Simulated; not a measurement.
## AgB2: how the axes shrink under pressure

AgB2, P6/mmm, a = 3.022 Å, c = 4.057 Å. The structure is a COD entry; whether it is the stable form wasn't checked. The program: PBE, PAW, 420 eV, Γ-centred 18×18×10 mesh on 3 atoms, Gaussian smearing 0.10 eV; no spin polarisation. Cell and atoms are relaxed at each pressure, and no other structure is tried, so the rows at high pressure may lie past a change of phase. y = 100 ln(c/c0) with c0 = 4.0573 Å, so nearly a change in per cent. The pressures are the targets, met within 0.06 GPa.

```
P (GPa) y  100 ln(a/a0)
   -3.0       ?             ?
    0.0    0.00          0.00
    3.0   -1.08         -0.48
    8.0   -2.71         -1.16
   15.0   -4.63         -2.05
   30.0   -7.90         -3.58
   60.0  -12.28         -6.03
```

**Question.** Fit y = c1 P + c2 P² to the other rows, give the linear compressibility along c, and predict the missing y.

**Answer.** Least squares on the rows shown. y = −0.3343 P + 0.002171 P². The linear compressibility along c is −c1/100 = 3.34 per TPa, against 1.44 along a from the same fit to the last column (its missing entry is 0.49): the crystal is softer along c at low pressure. The runs next to zero pressure give 3.96 and 1.61, so a parabola over the whole range misstates the start. With a term in P³ added, the coefficient of P becomes -0.3692, 10 % more, which shows how far this figure hangs on the form. At P = -3.0 the fit asked for gives 1.02. The run gave 1.29, so the fit is 0.27 too low, 2 % of the span of the series, against an rms of 0.13 on the fitted rows. The row lies outside the fitted range. With a term in P³ added, a fit to the same known rows predicts 1.15, which recovers part of the miss; the known rows don't hold the rest.

The mesh isn't the same in all rows (18×18×10, 18×18×12).

Run times: 7 of the runs behind this (inputs of 3 atoms) took 28 to 51 s of wall time each (median 32 s), on one thread of Arm Neoverse V1 or Intel Xeon at 2.5 GHz (Skylake/Cascade Lake). Of these: PBE cell relaxation, 48 s. Launch command: `dft run input.yaml --threads 1 --pin off --max-ram 2560MiB --backend cpu --events-out ev --progress --plain --runs-dir out`. The hosts were shared, and the program was a development build.
